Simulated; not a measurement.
## SrCd2Sb2: the relaxed cell by functional

The starting cell is an entry of the Crystallography Open Database (1978):

```
CELL_PARAMETERS angstrom
4.70900 0.00000 0.00000
-2.35450 4.07811 0.00000
0.00000 0.00000 7.82200
ATOMIC_POSITIONS crystal
Sr 0.00000 0.00000 0.00000
Cd 0.33333 0.66667 0.63080
Cd 0.66667 0.33333 0.36920
Sb 0.33333 0.66667 0.25080
Sb 0.66667 0.33333 0.74920
```

Atoms and cell were relaxed at zero pressure with plane-wave PAW DFT (one set of PAW datasets, made under PBE, for all functionals; 420 eV, r2SCAN 500 eV; 8×8×4 Γ-centred mesh, fermi-dirac occupations of width 0.100 eV; no spin polarisation, no spin-orbit coupling, no dispersion correction), keeping the symmetry (P-3m1, No. 164).

Four functionals were used, LDA, PBEsol, PBE and r2SCAN. Their relaxed conventional cells, unnamed:

```json
{"run": "A", "a (Å)": "4.797", "c (Å)": "7.884", "volume (Å³/atom)": "31.42"}
{"run": "B", "a (Å)": "4.706", "c (Å)": "7.722", "volume (Å³/atom)": "29.62"}
{"run": "C", "a (Å)": "4.754", "c (Å)": "7.876", "volume (Å³/atom)": "30.83"}
{"run": "D", "a (Å)": "4.648", "c (Å)": "7.614", "volume (Å³/atom)": "28.49"}
```

Question: Which run is LDA's and which PBE's?

Answer: D is LDA, which overbinds and gives the smallest cell, and A is PBE, as a rule the largest. Of the two between, B is PBEsol and C is r2SCAN, an order that varies from crystal to crystal. Formation energies in eV an atom: LDA -0.523, PBEsol -0.509, PBE -0.520, r2SCAN -0.653.

Caveats: each relaxation keeps the start's symmetry, so a distorted cell may lie lower; computed cells are at 0 K with fixed nuclei; formation energies are at zero smearing against the elements' usual phases under the same functional, gases as free molecules, uncorrected.

Cost: 5 timed runs behind this (inputs of 5 atoms) took 12 to 23 s of wall time each (median 14 s), on 2 threads of AMD EPYC 9R45 (Zen 5). Launch command: `dft run input.yaml --threads 2 --pin off --max-ram 5632MiB --backend cpu --events-out ev --progress --plain --runs-dir out`. The hosts were shared, so the times are rough. The program was a development build.
